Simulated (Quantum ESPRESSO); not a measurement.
Crystal: CuF2.

```
Cu F
1.0
     3.74701    0.00000    0.00000
     0.00000    3.74701    0.00000
     0.00000    0.00000    3.60731
Cu F
1 2
Direct
  0.00000 0.00000 0.00000
  0.00000 0.50000 0.00000
  0.50000 0.00000 0.00000
```

The cell comes from a database or a generator and needn't be the stable form of this composition.

Base run:

```yaml
Program: Quantum ESPRESSO 7.5
Functional: LDA
Potentials_or_basis: GBRV 1.5 LDA
Cutoff: 762 eV
Density_cutoff: 6095 eV
k_mesh: 7 × 7 × 7
Occupations: fermi-dirac, width 0.05 eV
Spin: no spin polarisation
```

Its results: band gap on the k mesh none (metal or under the smearing width); pressure -6.5 GPa.

Problem. The run is repeated on the same cell with these changes: functional from LDA to PBEsol; potentials or basis from GBRV 1.5 LDA to GBRV 1.5 PBEsol. What comes out?

Solution. Band gap on the k mesh none (metal or under the smearing width); pressure -3.0 GPa.

Caveats: an odd number of electrons without spin polarisation forces a metal; a magnetic or distorted state may lie lower; the run has no spin polarisation; semilocal functionals often make such compounds metallic where correlation or magnetic order opens a gap, which also shifts bond lengths.

Wall time of the runs with 3 atoms in the input: LDA band structure, 16 s; PBEsol band structure, 16 s. They ran on 2 MPI ranks of AMD EPYC 9R45 (Zen 5). Each time covers all that its run computed. The hosts were shared with other jobs.
